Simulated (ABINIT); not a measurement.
Crystal: LuSb.

```
Lu Sb
1.0
     0.00000    3.03933    3.03933
     3.03933    0.00000    3.03933
     3.03933    3.03933    0.00000
Lu Sb
1 1
Direct
  0.00000 0.00000 0.00000
  0.50000 0.50000 0.50000
```

The cell is a database's computed one.

Base run:

- Program: ABINIT 10.8.3 (patched build)
- Functional: PBEsol
- Potentials or basis: JTH PAW PBE v2.0
- Cutoff: 626 eV
- k mesh: 5 × 5 × 5
- Occupations: fermi-dirac, width 0.05 eV
- Spin: no spin polarisation

Its results: band gap on the k mesh none (metal or under the smearing width); pressure -2.8 GPa.

Q: The run is repeated on the same cell with these changes: functional from PBEsol to PBE. What comes out?

A: Band gap on the k mesh none (metal or under the smearing width); pressure 0.2 GPa.

PBE binds less tightly than PBEsol, so the same cell stands under more pressure.

Caveats: the PAW data sets were made with another functional, which shifts forces and pressure a little (some runs).

Wall time of the runs with 2 atoms in the input: PBE single point, 51 s; PBEsol single point, 52 s. They ran on one thread of Arm Neoverse V1. Launch command: `abinit run.abi > log 2>&1`. Each time covers all that its run computed. The hosts were shared with other jobs, which can slow a run.
